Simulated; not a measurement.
Free-standing sheet of GeS, cell area 15.786 Å²:

```xyz
4
Lattice="3.6888 0.0000 0.0000 0.0000 4.2794 0.0000 0.0000 0.0000 31.3507" Properties=species:S:1:pos:R:3 pbc="T T F"
Ge    2.7666    2.6861   14.3983
S     0.9222    0.0529   14.5954
S     2.7666    2.1926   16.7553
Ge    0.9222    0.5464   16.9524
```

Level of theory: DFT PBE+D3(BJ), scalar-relativistic, plane waves, PAW. Cutoff 420 eV; k points 8×6×1 on the computed 4-atom cell (Γ-centred); Gaussian smearing, width 0.02 eV; no spin polarisation. No periodic images along c.

In an external field along +c, atoms held, its energy changes by -8.495 meV a cell at +0.2 V/Å and by -8.495 meV at −0.2 V/Å.

Q: What dipole and polarisability along c does the sheet have?

A: ΔE = −pF − αF²/2. The odd part gives p = −[ΔE(+F) − ΔE(−F)]/(2F) = 0.0000 e·Å a cell (none within the accuracy). The even part gives α = −[ΔE(+F) + ΔE(−F)]/F² = 0.4247 e·Å²/V.

Q: What thickness does that polarisability stand for?

A: α/(ε0·A) = 0.4247 × 180.95/15.786 = 4.87 Å. For a slab of thickness t and dielectric constant ε this equals t(1 − 1/ε), so it is the thickness over which the sheet would screen the field wholly.

Q: Predict the energy change at +0.35 V/Å.

A: −p·0.35 − α·0.35²/2 = -26.02 meV; the calculation gives -26.02 meV, so the response is still linear.

Cost: 4 runs of about 4.9 core-minutes in all, on Arm Neoverse V1, Intel Xeon Platinum 8375C (Ice Lake) (shared hosts).